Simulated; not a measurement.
**Levels of theory for AgI (P4/nmm)**

All numbers come from a PAW code. No magnetic order and no zero-point or thermal motion.

AgI (P4/nmm) from a database structure, relaxed with r2SCAN+rVV10. It is tetragonal, P4/nmm (No. 129); a = 4.395 Å, c = 6.431 Å in the conventional setting, 31.06 Å³ an atom. Ag has 4 I at 2.89 Å; I has 4 Ag at 2.89 Å.

Relaxed lattice by functional, symmetry kept:

| functional | k mesh | a (Å) | c (Å) | volume (Å³/atom) |
| --- | --- | --- | --- | --- |
| PBE-D3(BJ) | 6×6×4 | 4.393 | 6.238 | 30.09 |
| r2SCAN+rVV10 | 6×6×4 | 4.395 | 6.431 | 31.06 |
| PBE-D4 | 6×6×4 | 4.390 | 6.230 | 30.02 |

On this one geometry the levels give:
```tsv
level	k mesh	gap (eV)	kind	edges	least direct gap (eV)	rough cost
LDA	6×6×4	1.10	direct	Γ	1.10	12 core-seconds
PBE	6×6×4	1.34	direct	Γ	1.34	21 core-seconds
PBE+SOC	6×6×4	1.07	direct	Γ	1.07	100 core-seconds
r2SCAN	6×6×4	1.79	direct	Γ	1.79	20 core-seconds
HSE06	4×4×4	2.38	direct	Γ	2.38	7 core-minutes
DDH-PBE0	4×4×4	2.54	direct	Γ	2.54	7 core-minutes
PBE0	4×4×4	3.05	direct	Γ	3.05	6 core-minutes
```
PBE: smearing of 0.02 eV; the others have fixed occupations.
Wave cutoffs: 420 eV, 500 eV (r2SCAN).
Costs come from shared machines and give only the order; PBE's includes the band path. The runs had 2 threads of AMD EPYC 7R43 64-Core Processor (Zen 3) (shared host).

With HSE06 the gap is 2.38 eV and direct, at Γ. Spin-orbit coupling changes the PBE gap by -0.27 eV, to 1.07 eV.

r2SCAN covers 43 % of the step from PBE to HSE06, while HSE06 needs about 20 times r2SCAN's cost (on a coarser mesh). For gaps to 0.1 eV, spin-orbit coupling (up to 0.27 eV here) has to be included. Among these functionals the gap stays direct.

r2SCAN (ground state on 6×6×4): ε∞: 5.16 along x and y, 4.98 along z. Born charges, averaged over directions: Ag +1.14, I -1.14 e. PBE (ground state on 6×6×4): The electronic dielectric tensor ε∞ is 5.75 along x and y, 5.47 along z. Born charges, averaged over directions: Ag +1.15, I -1.15 e.

Only the levels marked +SOC include spin-orbit coupling.

The meshes of the hybrids are coarse, so their gaps aren't converged to the digits shown.
